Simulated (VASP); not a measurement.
The system is ZrPbO3.

```
Pb Zr O
1.0
     4.20893    0.00000    0.00000
     0.00000    4.20893    0.00000
     0.00000    0.00000    4.20893
Pb Zr O
1 1 3
Direct
  0.50000 0.50000 0.50000
  0.00000 0.00000 0.00000
  0.00000 0.50000 0.00000
  0.00000 0.00000 0.50000
  0.50000 0.00000 0.00000
```

The cell is a database's computed one.

```yaml
Program: VASP 6.6.1
Task: single point
Functional: PBE
Potentials_or_basis: VASP PAW PBE potentials, release 64 (Pb_d, Zr_sv, O)
Cutoff: 520 eV
k_mesh: 6 × 6 × 6
Occupations: fermi-dirac, width 0.05 eV
Spin: no spin polarisation
```

On this cell: pressure -2.3 GPa; largest force zero by symmetry; band gap on the k mesh 2.28 eV, indirect (least direct gap 2.43 eV).

The same run follows on a disturbed copy (atoms moved at random, drawn with an rms of 0.05 Å):

```xyz
5
Lattice="4.2089 0.0000 0.0000 0.0000 4.2089 0.0000 0.0000 0.0000 4.2089" Properties=species:S:1:pos:R:3 pbc="T T T"
Pb    2.1019    2.1062    2.1080
Zr   -0.0149    0.0194    0.0196
O    -0.0338    2.0994    0.0103
O     0.0456    0.0387    2.0588
O     2.1049    0.0135    0.0383
```

Problem. What does the disturbed cell give?

Solution. The energy moves by +6.8 meV/atom; pressure -2.0 GPa; largest force 0.860 eV/Å; band gap on the k mesh 2.28 eV, indirect (least direct gap 2.43 eV).

Forces on the atoms (eV/Å):
```
Pb  -0.055 -0.057 -0.077
Zr   0.104 -0.172 -0.397
O    0.026  0.342 -0.181
O   -0.027 -0.065  0.857
O   -0.048 -0.049 -0.201
```

Stress tensor (GPa, compression positive):
```
-2.07 -0.02  0.00
-0.02 -2.11 -0.04
 0.00 -0.04 -1.72
```

Caveats: spin-orbit coupling is left out, which as a rule narrows the gap of such compounds by several tenths of an eV.

A k mesh can miss the band edges.

Run times: of two timed runs behind this (PBE single point; inputs of 5 atoms), the shorter took 37 s of wall time and the longer 3.5 min, on one MPI rank of Intel Xeon Platinum 8488C (Sapphire Rapids). Launch command: `mpirun -np 1 vasp_std > vasp.out`. The hosts were shared with other jobs.
